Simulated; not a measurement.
**NaHg₂: strain and displacement**

```
CELL_PARAMETERS angstrom
5.02900 0.00000 0.00000
-2.51450 4.35524 0.00000
0.00000 0.00000 3.23040
ATOMIC_POSITIONS crystal
Na 0.00000 0.00000 0.00000
Hg 0.33333 0.66667 0.50000
Hg 0.66667 0.33333 0.50000
```

Atoms are numbered in the order listed.

The cell is COD entry 2310236, as deposited and not checked against the literature; nothing was relaxed.

Spin–orbit coupling is left out, though it moves levels of the heavy atoms by tenths of an eV or more.

Theory: DFT, PBEsol, PAW with the program's default frozen-core files, scalar-relativistic.

Numerical set-up: a Γ-centred 8×8×10 k mesh, Fermi–Dirac smearing of 0.05 eV, cutoff 420 eV, no spin polarisation; the PAW files were made with PBE, and the program remakes their frozen cores for this functional.

The unchanged cell is at -0.14 GPa.

In a metal, stresses and small energies carry noise from the k mesh.

x, y and z are the Cartesian axes of the cell as listed; fractional coordinates follow a strain, and an engineering shear is twice the off-diagonal strain component.

Problem. One change gave: energy change +0.2 meV/atom; stress change (xx, yy, zz, yz, xz, xy) 0.00, 0.00, 0.01, 0.06, 0.05, 0.20 GPa, compression positive; change of the force on Hg2 (0.032, 0.001, -0.001) eV/Å. Which change was it?
A. equal xy, yz and zx engineering shear strains of +1 %
B. equal xy, yz and zx engineering shear strains of -2 %
C. equal xy, yz and zx engineering shear strains of +2 %
D. equal xy, yz and zx engineering shear strains of -1 %

Solution. D. For equal xy, yz and zx engineering shear strains of -2 %: energy change +1.0 meV/atom; stress change (xx, yy, zz, yz, xz, xy) 0.01, -0.01, 0.02, 0.13, 0.13, 0.42 GPa, compression positive; change of the force on Hg2 (0.062, 0.002, -0.002) eV/Å. For equal xy, yz and zx engineering shear strains of +1 %: energy change +0.2 meV/atom; stress change (xx, yy, zz, yz, xz, xy) 0.00, -0.01, 0.01, -0.05, -0.05, -0.19 GPa, compression positive; change of the force on Hg3 (0.032, -0.001, 0.001) eV/Å. For equal xy, yz and zx engineering shear strains of +2 %: energy change +0.9 meV/atom; stress change (xx, yy, zz, yz, xz, xy) 0.01, -0.01, 0.02, -0.12, -0.11, -0.40 GPa, compression positive; change of the force on Hg3 (0.063, -0.002, 0.002) eV/Å.

Run times: 5 timed runs behind this (inputs of 3 atoms) took 25 to 49 s of wall time each (median 37 s), on one thread of Arm Neoverse V1. Launch command: `dft run input.yaml --threads 1 --pin off --max-ram 4096MiB --backend cpu --events-out ev --progress --plain --runs-dir out`. The hosts were shared with other jobs. The program was a development build.
